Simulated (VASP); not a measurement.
Runs of VASP 6.6.1 on CsI. Symmetry: Pm-3m, No. 221, cubic system. Conventional cell: a = 4.567 Å, b = 4.567 Å, c = 4.567 Å, α = 90.00°, β = 90.00°, γ = 90.00°. Cs (site symmetry m-3m) is surrounded by 8 I at 3.95 Å. I (site symmetry m-3m) is surrounded by 8 Cs at 3.95 Å. 

| task | level | potentials or basis | spin | cell | k mesh | cutoff (eV) | smearing | gap on the mesh (eV) | pressure (GPa) |
| --- | --- | --- | --- | --- | --- | --- | --- | --- | --- |
| single point | RPBE | VASP PAW PBE potentials, release 64 (Cs_sv, I) | off | as given | 6 × 6 × 6 | 500 | gaussian 0.1 eV | 4.16 | (c) |
| single point | PBEsol | VASP PAW PBE potentials, release 54 (Cs_sv, I) | off | as given | 6 × 6 × 6 | 520 | gaussian 0.1 eV | 3.70 | -0.4 |
| electron localisation function | revPBE+D3 | VASP PAW PBE potentials, release 64 (Cs_sv, I) | off | volume scaled by 1.15 | 6 × 6 × 6 | 520 | gaussian 0.1 eV | 3.71 | 0.2 |
| core levels | SCAN | VASP PAW PBE potentials, release 64 (Cs_sv, I) | SOC, no magnetisation | cell strained at random at fixed volume | 5 × 5 × 5 | 520 | gaussian 0.05 eV | - | 0.3 |
| single point | r2SCAN+D3(BJ) | VASP PAW PBE potentials, release 54 (Cs_sv, I) | off | as given | 6 × 6 × 6 | 520 | fermi-dirac 0.1 eV | (a) | 0.0 |
| relaxation of cell and atoms | SCAN+D3(BJ) | VASP PAW PBE potentials, release 64 (Cs_sv, I) | off | relaxed | 6 × 6 × 6 | 600 | fermi-dirac 0.02 eV | (b) | 0.0 |

Task: Fill in the values left out.

Result: (a) 4.60; (b) 4.54; (c) 2.1.

Caveats: the PAW data sets were made with another functional, which shifts forces and pressure a little; spin-orbit coupling is left out, which moves the levels of the heavy elements (some runs); the relaxation stopped at its first step, so nothing moved (some runs).

A k mesh can miss the band edges, and rows without SOC leave out spin-orbit coupling on Cs, I.

Runs at the PBE level aren't shown here.

Cost: 6 timed runs behind this (inputs of 2 atoms) took 16 s to 17 min of wall time each (median 51 s), on one MPI rank of Intel Xeon 6975P-C (Granite Rapids). Among them: RPBE single point, 18 s; PBEsol single point, 19 s; SCAN+D3(BJ) cell relaxation, 82 s; r2SCAN+D3(BJ) single point, 1.7 min. Launch command of the longest: `mpirun -np 1 vasp_ncl > vasp.out`. This isn't a like-for-like benchmark. The hosts were shared with other jobs.
